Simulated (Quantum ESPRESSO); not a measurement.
SiO2:

```
Si O
1.0
     4.23317    0.00000    0.00000
     0.00000    4.23317    0.00000
     0.00000    0.00000    2.69349
Si O
2 4
Direct
  0.00000 0.00000 0.00000
  0.50000 0.50000 0.50000
  0.80684 0.19316 0.50000
  0.30684 0.30684 0.00000
  0.19316 0.80684 0.50000
  0.69316 0.69316 0.00000
```

The cell comes from a database or a generator and needn't be the stable form of this composition.

Base run:

```yaml
Program: Quantum ESPRESSO 7.5
Functional: AM05
Potentials_or_basis: GBRV 1.5 PBE
Cutoff: 612 eV
Density_cutoff: 4898 eV
k_mesh: 4 × 4 × 8, shifted
Occupations: fermi-dirac, width 0.05 eV
Spin: no spin polarisation
```

Its results: pressure -4.7 GPa; largest force 0.021 eV/Å; electronic dielectric tensor (diagonal) 3.47, 3.47, 3.64.

Q: The run is repeated on the same cell with these changes: functional from AM05 to PBE. What comes out?

A: Pressure 0.1 GPa; largest force 0.003 eV/Å; electronic dielectric tensor (diagonal) 3.42, 3.42, 3.60.

PBE binds less tightly than AM05, so the same cell stands under more pressure.

Caveats: the potentials were made for another functional, which shifts forces and pressure (some runs); the cell is more than 3 GPa from zero pressure, which shifts response properties (some runs).

Not every run made on this cell is shown here.

Of two timed runs behind this (inputs of 6 atoms), the shorter needed 4.6 min of wall time and the longer 4.7 min, on one thread of Intel Xeon at 2.5 GHz (Skylake/Cascade Lake). The hosts were shared, so the times are rough.
